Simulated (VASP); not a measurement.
Runs of VASP 6.6.1 on GaAs. The structure is hexagonal, space group P6_3mc (No. 186). The conventional cell has a = 3.994 Å, b = 3.994 Å, c = 6.586 Å, α = 90.00°, β = 90.00°, γ = 120.00°. Around As (site symmetry 3m) lie 4 Ga at 2.45 to 2.46 Å. Ga (site symmetry 3m) has 4 As at 2.45 to 2.46 Å as nearest neighbours. Measurements of this composition are mostly on another form, of space group No. 216.

```csv
level,gap on the mesh (eV),pressure (GPa),relaxed volume (Å³/atom),largest force (eV/Å)
RPBE+D4,(c),0.0,22.31,0.01
revPBE+D4,0.66,0.0,22.45,0.02
revPBE+D3(BJ),0.61,0.0,22.59,0.01
RPBE+D3,0.38,0.0,(a),-
RPBE+D3(BJ),0.98,0.0,20.76,-
revPBE+D3,0.39,0.0,(b),0.01
PBEsol+rVV10,0.46,0.0,22.57,-
PBEsol+D4,0.60,0.0,22.17,-
```

Alike in all rows: task relaxation of cell and atoms; potentials or basis VASP PAW PBE potentials, release 64 (As, Ga_d); no spin polarisation; cell relaxed; k mesh 8 × 8 × 4; cutoff (eV) 600; smearing fermi-dirac 0.05 eV.

Question: Fill in the values left out.

Answer: (a) 23.41; (b) 23.26; (c) 0.74.

Caveats: the PAW data sets were made with another functional, which shifts forces and pressure a little.

A k mesh can miss the band edges, and the runs leave out spin-orbit coupling on As, Ga.

Runs at the PBE level aren't shown here.

Run times: 8 timed runs behind this (inputs of 4 atoms) needed 1.9 to 5.1 min of wall time each (median 3.4 min), on one MPI rank of Intel Xeon Platinum 8488C (Sapphire Rapids). Among them: RPBE+D3 cell relaxation, 1.9 min; revPBE+D3(BJ) cell relaxation, 5.1 min. The times give a sense of scale, and aren't a controlled comparison. The hosts were shared, so the times are rough.
